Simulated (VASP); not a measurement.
## SnS: single point with HSE06

SnS:

```
Sn S
1.0
     0.00000    2.90000    2.90000
     2.90000    0.00000    2.90000
     2.90000    2.90000    0.00000
Sn S
1 1
Direct
  0.50000 0.50000 0.50000
  0.00000 0.00000 0.00000
```

Measurements of this composition are mostly on another form, of space group No. 62.

```yaml
Program: VASP 6.6.1
Task: single point
Functional: HSE06
Potentials_or_basis: VASP PAW PBE potentials, release 64 (Sn_d, S)
Cutoff: 520 eV
k_mesh: 6 × 6 × 6
Occupations: gaussian, width 0.02 eV
Spin: spin-orbit coupling, no magnetisation
```

```
Pressure                                              : -0.4 GPa
Valence electrons inside the program's atomic spheres : Sn 12.06; S 3.68
```

It took 24 min on 4 MPI ranks on Intel(R) Xeon(R) 6975P-C (Granite Rapids), on a shared host, peak memory 0.43 GiB a rank.

Caveat: the PAW data sets were made with another functional, which shifts forces and pressure a little.
